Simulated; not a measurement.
EuCo2P2:

```
CELL_PARAMETERS angstrom
-1.89076 1.89076 5.43496
1.89076 -1.89076 5.43496
1.89076 1.89076 -5.43496
ATOMIC_POSITIONS crystal
Eu 0.00000 0.00000 0.00000
Co 0.25000 0.75000 0.50000
Co 0.75000 0.25000 0.50000
P 0.35210 0.35210 0.00000
P 0.64790 0.64790 0.00000
```

The cell is a database's computed one.

Base run:

* Program: an electronic-structure code
* Functional: PBEsol
* Potentials or basis: built-in PAW
* Cutoff: 420 eV (not typed: the program's choice for these potentials)
* k mesh: 10 × 10 × 10
* Occupations: fermi-dirac, width 0.05 eV
* Spin: no spin polarisation

Its results: band gap on the k mesh none (metal or under the smearing width); pressure -9.2 GPa; largest force 0.790 eV/Å.

Q: The run is repeated on the same cell with these changes: spin from no spin polarisation to collinear spin, random start. What comes out?

A: Band gap on the k mesh none (metal or under the smearing width); pressure -4.4 GPa; net moment 5.95 μB per cell; site moments Eu +6.65; Co -0.43; P -0.03 μB; largest force 0.406 eV/Å.

Caveats: without U or exact exchange the f levels are misplaced, which can close gaps and shift moments and volumes; the PAW data sets come from PBE, with cores solved anew for the run's functional, which leaves a small shift of forces and pressure; spin-orbit coupling is left out, which moves the levels of the heavy elements (some runs); the starting moments weren't kept (some runs).

Timing: of two timed runs behind this (PBEsol single point; inputs of 5 atoms), the shorter took 17 s of wall time and the longer 95 s, on one thread of Intel Xeon at 2.3 GHz. Launch command: `dft run input.yaml --threads 1 --pin off --max-ram 3584MiB --backend cpu --events-out ev --progress --plain --runs-dir out`. The hosts were shared with other jobs. The program was a development build.
